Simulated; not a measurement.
**LaSi2Ir2: the effect of target pressure**

The system is LaSi2Ir2.

```xyz
5
Lattice="-2.0470 2.0470 5.1240 2.0470 -2.0470 5.1240 2.0470 2.0470 -5.1240" Properties=species:S:1:pos:R:3 pbc="T T T"
Ir    2.0470    0.0000    2.5620
Ir    0.0000    2.0470    2.5620
La    0.0000    0.0000    0.0000
Si    0.0000    0.0000    6.4255
Si    0.0000    0.0000    3.8225
```

Alike in all runs:

| Item | Value |
| --- | --- |
| Program | unnamed code |
| Task | relaxation of cell and atoms |
| Functional | r2SCAN |
| Potentials or basis | built-in PAW |
| Cutoff | 500 eV (not typed: the program's choice for these potentials) |
| k mesh | 9 × 9 × 9 |
| Occupations | fermi-dirac, width 0.05 eV |
| Spin | no spin polarisation |

Each run relaxes the cell or the atoms first.

```csv
target pressure,relaxed volume (Å³/atom)
0 GPa,17.66
2 GPa,17.43
5 GPa,17.12
10 GPa,?
20 GPa,15.96
30 GPa,15.38
```

Q: What does the run with target pressure 10 GPa give?

A: Relaxed volume 16.68 Å³/atom.

Worked out: In Murnaghan's law V^(-B') rises as a straight line in P. The other rows fit best with B' = 4.9, V0 = 17.66 Å³/atom and B0 = 152 GPa, which gives 16.68 Å³/atom at 10 GPa, against the run's 16.68.

Caveats: the magnetic or orbital state may not be the lowest; the plane-wave basis is chosen anew once the cell has moved, so the energies of steps on either side of that aren't comparable; the PAW data sets come from PBE, with cores solved anew for the run's functional, which leaves a small shift of forces and pressure.

Cost: 6 timed runs behind this (r2SCAN cell relaxation; inputs of 5 atoms) took 2 to 3.3 min of wall time each (median 3 min), on 2 threads of Arm Neoverse N1. Launch command: `dft run input.yaml --threads 2 --pin off --max-ram 5632MiB --backend cpu --events-out ev --progress --plain --runs-dir out`. The hosts were shared with other jobs. The program was a development build.
